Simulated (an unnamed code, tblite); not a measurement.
LaCl3: GFN1-xTB, run from Python

These are simulated results from tblite 0.8.0, not measurements. The cell began as a database structure and was relaxed with r2SCAN in plane waves (unnamed code). All runs are without spin polarisation.

The symmetry is P6_3/m (No. 176, hexagonal); conventional cell a = 7.552 Å, c = 4.376 Å, 27.02 Å³ an atom. La has 9 Cl at 2.96–2.98 Å; Cl has 3 La at 2.96–2.98 Å.

tblite solves periodic systems at the zone centre alone, so the script builds a cluster of 2×2×2 conventional cells (64 atoms), which folds in a coarse mesh of k points.

run.py reads:

```python
import json
from ase import Atoms
from ase.build import make_supercell
from ase.units import Bohr, GPa, Hartree
from tblite.interface import Calculator

atoms = Atoms(['La', 'La', 'Cl', 'Cl', 'Cl', 'Cl', 'Cl', 'Cl'],
              cell=[[7.5523067, 0.0, 0.0], [-3.77615335, 6.54048946, 0.0], [0.0, 0.0, 4.37585553]],
              scaled_positions=[[0.666666667, 0.333333333, 0.75], [0.333333333, 0.666666667, 0.25], [0.610202067, 0.696548491, 0.75], [0.913653576, 0.610202067, 0.25], [0.389797933, 0.303451509, 0.25], [0.086346424, 0.389797933, 0.75], [0.303451509, 0.913653576, 0.75], [0.696548491, 0.086346424, 0.25]],
              pbc=True)
cluster = make_supercell(atoms, [[2, 0, 0], [0, 2, 0], [0, 0, 2]])
calc = Calculator('GFN1-xTB', cluster.numbers, cluster.positions / Bohr, lattice=cluster.cell[:] / Bohr, periodic=cluster.pbc)
calc.set('temperature', 0.02 / Hartree)
calc.set('max-iter', 150)
res = calc.singlepoint()
levels = res.get('orbital-energies') * Hartree
nv = round(res.get('orbital-occupations').sum() / 2)
cells = len(cluster) // len(atoms)
out = {'energy_per_cell': res.get('energy') * Hartree / cells, 'homo': levels[nv - 1], 'lumo': levels[nv],
       'stress': (-res.get('virial') * Hartree / cluster.get_volume() / GPa).tolist(), 'charges': res.get('charges')[:len(atoms)].tolist(), 'electrons': 2 * nv / cells}
json.dump(out, open('results.json', 'w'))
for key, value in out.items():
    print(key, value)
```

Command: `python run.py`.

Output:

```
------------------------------------------------------------
  cycle        total energy    energy error   density error
------------------------------------------------------------
      1     -212.4445532679  -2.1206430E+02   7.7532294E-01
      2     -221.7092703833  -9.2647171E+00   4.0128330E-01
      3     -221.7140793459  -4.8089626E-03   1.8764009E-01
      4     -221.7172190959  -3.1397500E-03   1.0885652E-02
      5     -221.7165401403   6.7895563E-04   1.5616491E-02
      6     -221.7172481083  -7.0796801E-04   3.4782809E-03
      7     -221.7176893876  -4.4127928E-04   6.8778670E-04
      8     -221.7176669234   2.2464176E-05   8.5069312E-04
      9     -221.7176686317  -1.7082790E-06   8.0224757E-04
     10     -221.7176925479  -2.3916222E-05   4.3196974E-04
     11     -221.7177021864  -9.6384634E-06   7.0973499E-06
     12     -221.7177021568   2.9574210E-08   2.5634772E-05
     13     -221.7177021913  -3.4511800E-08   3.3096852E-07
------------------------------------------------------------

energy_per_cell -754.1557478454232
homo -14.269043892824575
lumo -13.821770845016326
stress [[0.2324908489181949, -0.00017619657269204216, 1.0039136127235532e-05], [-0.00017619657269196017, 0.23228386166239953, -5.80259237777304e-06], [1.003913612728554e-05, -5.802592377825757e-06, 4.987795346904051]]
charges [1.0578716504696097, 1.0578740125223862, -0.3526289639878444, -0.3526257300496228, -0.35262335279607004, -0.3526237360477962, -0.3526271502383181, -0.3526212040435561]
electrons 48.0
```

The cycle table is in hartree for the whole cluster, and the lines after it are in eV (the energy for one cell). The printed stress is in GPa and positive in compression, and the pressure is its mean diagonal.

GFN1-xTB gives a gap of 0.45 eV. On the same cell, plane-wave PBE (unnamed code, 6×6×6 k points and the special points) gives a gap of 3.73 eV and r2SCAN a gap of 4.34 eV; on shared hosts these took about 17 and 38 core-seconds on the 8-atom cell. Spin-orbit coupling, left out in all these runs, can cut or reorder the gap by tenths of an eV, up to about 1 eV with Pb or Bi. xTB was fitted to molecules, so gaps, charges and pressures of solids can be far off, and the gap also depends on the size of the cluster.

The pressure on this cell is 1.8 GPa (positive in compression).

xTB was fitted mostly to molecules, and a small cluster samples few k points, so gaps, pressures and kinks along a curve can be far from a solid's.

The runs are scalar-relativistic, without spin-orbit coupling.
